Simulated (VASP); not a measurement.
Runs of VASP 6.6.1 on HfS2. It takes space group P-3m1 (No. 164, trigonal). Conventional cell: a = 3.640 Å, b = 3.640 Å, c = 6.056 Å, α = 90.00°, β = 90.00°, γ = 120.00°. Hf (site symmetry -3m) has 6 S at 2.54 Å as nearest neighbours. Around S (site symmetry 3m) lie 3 Hf at 2.54 Å. The cell is a database's computed one.

```csv
task,level,potentials or basis,cell,k mesh,cutoff (eV),smearing,cutoff of the response function,frequency points,empty bands,GW scheme,GW iterations,mesh quality,gap on the mesh (eV),pressure (GPa),relaxed volume (Å³/atom),largest force (eV/Å)
single point,PBE,"VASP PAW PBE potentials, release 64 (Hf_pv, S)",as given,8 × 8 × 5,520,gaussian 0.029 eV,-,-,-,-,-,not flagged,1.22,1.3,-,0.15
relaxation of cell and atoms,PBE,"VASP PAW PBE potentials, release 64 (Hf_sv_GW, S_GW)",relaxed,8 × 8 × 5,630,fermi-dirac 0.05 eV,-,-,-,-,-,not flagged,1.25,0.0,25.24,0.01
relaxation of cell and atoms,PBE,"VASP PAW PBE potentials, release 64 (Hf_pv, S)",relaxed,8 × 8 × 5,600,fermi-dirac 0.05 eV,-,-,-,-,-,not flagged,(a),0.0,25.62,-
single point,PBE,"VASP PAW PBE potentials, release 64 (Hf_pv, S)",as given,8 × 8 × 5,520,gaussian 0.025 eV,-,-,-,-,-,not flagged,1.22,1.3,-,0.15
```

Alike in all rows: no spin polarisation.

Question: Fill in the values left out.

Answer: (a) 1.26.

Caveats: spin-orbit coupling is left out, which moves the levels of the heavy elements; an odd mesh through Γ misses points on the zone boundary, where band edges often lie; this functional lacks dispersion, which binds the layers, so the pressure and a relaxed spacing across them are unreliable.

A k mesh can miss the band edges, and the runs leave out spin-orbit coupling on Hf.

The runs don't all hold the same shells in valence.

Wall-clock times with 3 atoms in the input: PBE single point (2 runs), 43 to 52 s each; PBE cell relaxation (2 runs), 6.3 to 12 min each. They ran on one MPI rank of Intel Xeon Platinum 8375C (Ice Lake). Launch command: `mpirun -np 1 vasp_std > vasp.out`. The times give a sense of scale, and aren't a controlled comparison. The hosts were shared with other jobs.
